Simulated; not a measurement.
# Se vacancy in MoSe2, part 3 of 3

What does a Se vacancy cost in MoSe2, and how do its neighbours move? It is set in a cell of 42 host atoms, in the charges 0, -1.

DFT PBE+D3(BJ), scalar-relativistic, plane waves, PAW. Earlier steps stand in the parts before.

**10. The output, continued: Se vacancy (site f), charge -1, atoms relaxed at the host's cell, started again with a moment of 3 muB**

The COD entry's cell or inner coordinates are ideal or old and differ from later refinements, so a difference from it is no clean test against experiment.

Output, continued, cut to the lines that bear on the results:

```text
[...]
--- Relaxed structure (2 steps of the walk, 2 accepted, 0 SCFs on fresh bases) ---
  F+E_penalty+E_count = -217080.64517949 eV   max|allowed force component| = 8.630e-3 eV/Å
  atoms:
    - { symbol: Mo, position: [0.951671084, 0.1898009344, 0.2494232445] }
    - { symbol: Mo, position: [0.6663670185000001, 0.33274257260000006, 0.2504234204] }
    - { symbol: Mo, position: [0.3798300807000001, 0.47504368660000007, 0.2504160073] }
[...]
    26     Se     16.0422     0.0011
    27     Se     16.0609    -0.0128
    28     Se     16.0539     0.0082
    29     Se     16.0530     0.0083
    30     Se     16.0621     0.0069
    31     Se     16.0525     0.0075
    32     Se     16.0635     0.0077
    33     Se     16.0624     0.0078
    34     Se     16.0386     0.0028
    35     Se     16.0386     0.0027
    36     Se     16.0392     0.0007
    37     Se     16.0366     0.0007
    38     Se     16.0367     0.0008
    39     Se     16.0386     0.0026
```

**11. More of the same log: Se vacancy (site f), charge -1, atoms relaxed at the host's cell, started again with a moment of 3 muB**

The log, continued:

```text
    40     Se     16.0369     0.0008
  spilling = 0.003803 (of n_electrons = 629.000000)
```

Run time: 95 s. Hardware: 8 threads of Intel Xeon 6975P-C (Granite Rapids), shared host; peak memory 11 GiB.

The steps of the relaxation:

| step | energy from step 1 (eV/cell) | largest force component (eV/Å) |
| --- | --- | --- |
| 1 | 0.0000 | 0.0086 |
| 2 | 0.0000 | 0.0086 |

Step 1 is the start. Step 2 solves the same geometry again.

Total moment 1.00 μB. The largest moments inside atomic spheres (μB): Mo9 (0.22), Mo13 (0.22), Mo8 (0.21).

The maps below use the cell's axes, with the origin moved to put the defect at the centre.

Density in a lattice plane of the grid's cell (edges 8.67 and 12.73 Å, at 0.508 of the third edge), which holds Mo and Se.

Values in e/Å³, 12 rows by 8 columns:
```
 0.17  0.19  0.04  0.06  0.05  0.21  0.42  0.06
 0.05  0.11  0.05  0.14  0.71  0.13  0.07  0.11
 0.16  0.45  0.15  0.44 35.39  0.46  0.26  0.41
 0.44  0.69  0.16  0.25  0.40  1.00  2.40  0.22
 0.46  0.73  0.17  0.17  0.15  0.81  2.07  0.22
 0.15  0.48  0.18  0.04  0.04  0.06  0.26  0.40
 0.05  0.13  0.06  0.01  0.01  0.02  0.07  0.11
 0.17  0.20  0.04  0.05  0.03  0.21  0.42  0.05
 0.63  0.82  0.11  0.19  0.16  1.00  6.96  0.18
 0.26  0.44  0.16  0.32  4.45  0.44  0.40  0.29
 0.26  0.44  0.16  0.33  4.61  0.44  0.41  0.29
 0.64  0.82  0.11  0.19  0.16  0.96  7.25  0.18
```
Columns run along the first of these edges and rows up along the second, over one cell in 8 and 12 even steps from the bottom left corner. Atoms in the plane (fractional): Mo at (0.50, 0.12), Se at (0.50, 0.76).

ELF in the same plane.

Ten even steps from '0' (0.01) to '9' (0.84):
```
8994011103999813
4641000000488300
0011003898200121
0476207989712674
2686217617825775
1355225878433564
3642433442588332
3642434453688232
1355323574123563
2687411343126775
0476300000014674
0012000000000120
4640000001798300
8994012104999813
8895123325956834
7873122243888723
4222232877233222
4222232877233222
7873122243788723
8895123325956834
```
Columns run along the first of these edges and rows up along the second, over one cell in 16 and 20 even steps from the bottom left corner. Atoms in the plane (fractional): Mo at (0.50, 0.12), Se at (0.50, 0.76).

Both are smooth fields of the valence electrons: close to the nuclei they are not physical.

Spin density (up less down) in a lattice plane of the grid's cell (edges 8.67 and 12.73 Å, at 0.508 of the third edge), which holds Mo and Se.

Ten even steps from '0' (0.00 e/Å³) to '9' (0.06 e/Å³):
```
0000000000000000
0000000000000000
0000000000000000
0000000000000000
0000000000000000
0000000000013100
0000000000277300
0000001101989100
0000001001440000
0000000000110000
0000000000000000
0000000000000000
0000000000000000
0000000000000000
0000000000000000
0000000000000000
0000000101000000
0000000101000000
0000000000000000
0000000000000000
```
Columns run along the first of these edges and rows up along the second, over one cell in 16 and 20 even steps from the bottom left corner. Atoms in the plane (fractional): Mo at (0.50, 0.12), Se at (0.50, 0.76).

The highest ELF values outside the cores: 0.89 beside Se, off the lines to its neighbours, 0.9 Å from Se; 0.80 on the Se–Mo line, 0.9 Å from Se; 0.79 in the shell around Se, 0.8 Å from Se.

Both starts end within 3 meV of each other, with 1.00 and 1.00 μB.

**12. Putting the energies together**

| charge | E(defect cell) - E(host) (eV) | image and alignment correction (eV) | over the neutral state, Fermi level at the valence top (eV) | formation energy (eV) | moment over the host's (μB) | largest move (Å) | neighbours |
| --- | --- | --- | --- | --- | --- | --- | --- |
| 0 | 5472.389 | -0.002 | -0.002 | 2.98 | 0.00 | 0.09 | 2 Mo at 2.48 Å, 1 Mo at 2.49 Å |
| -1 | 5485.532 | 0.486 | 0.777 | 3.76 | 1.00 | 0.09 | 3 Mo at 2.50 Å |

Atoms are taken from and returned to the elements' standard states: Se -5469.406 eV an atom at this level. Charged cells are corrected for image charges with the static dielectric tensor and aligned with the host's potential at far atoms (dft place-levels); the valence top of the host lies at 12.853 eV on the runs' scale, and no band-filling term is added.

| Fermi level (eV) | charge 0 | charge -1 |
| --- | --- | --- |
| 0.00 | 2.98 | 3.76 |
| 0.18 | 2.98 | 3.58 |
| 0.37 | 2.98 | 3.39 |
| 0.55 | 2.98 | 3.21 |
| 0.74 | 2.98 | 3.02 |

**13. What came out**

This closing draws on all 3 parts.

| quantity | value |
| --- | --- |
| formation energy, neutral | 2.98 eV |
| nearest atoms after relaxation, one image of each, neutral | 2 Mo at 2.48 Å, 1 Mo at 2.49 Å |
| level (0/-1) above the valence top | 0.78 eV (outside the gap) |

In words: Forming the neutral defect takes 2.98 eV with the elements as reservoirs. With elemental Se as the reservoir this is the highest cost; Se-poor conditions lower it. Spin polarisation was off in the neutral run, so a moment could not show there. Spin was allowed in some charges only (not in 0): their moments are zero by construction, and levels between the two kinds of run can be off. Among the charges computed the stable one is 0 at the valence top and stays so across the gap of 0.74 eV. In charge -1 the extra carrier would gain by moving to a band edge of the host at this level and cell size; a small cell and a semilocal functional both favour that, so a real bound level isn't ruled out. The alignment term, up to 0.37 eV here, is marked as doubtful by the program in a cell of this size. Levels are placed in the host's Kohn-Sham gap, which is usually too small at this level and squeezes them. With 42 host sites the defect feels its images, so energies are good to tenths of an eV at best. Other minima may exist.

A log calls its force constants unconverged on the k mesh, so modes and the static dielectric constant formed from them are rough.
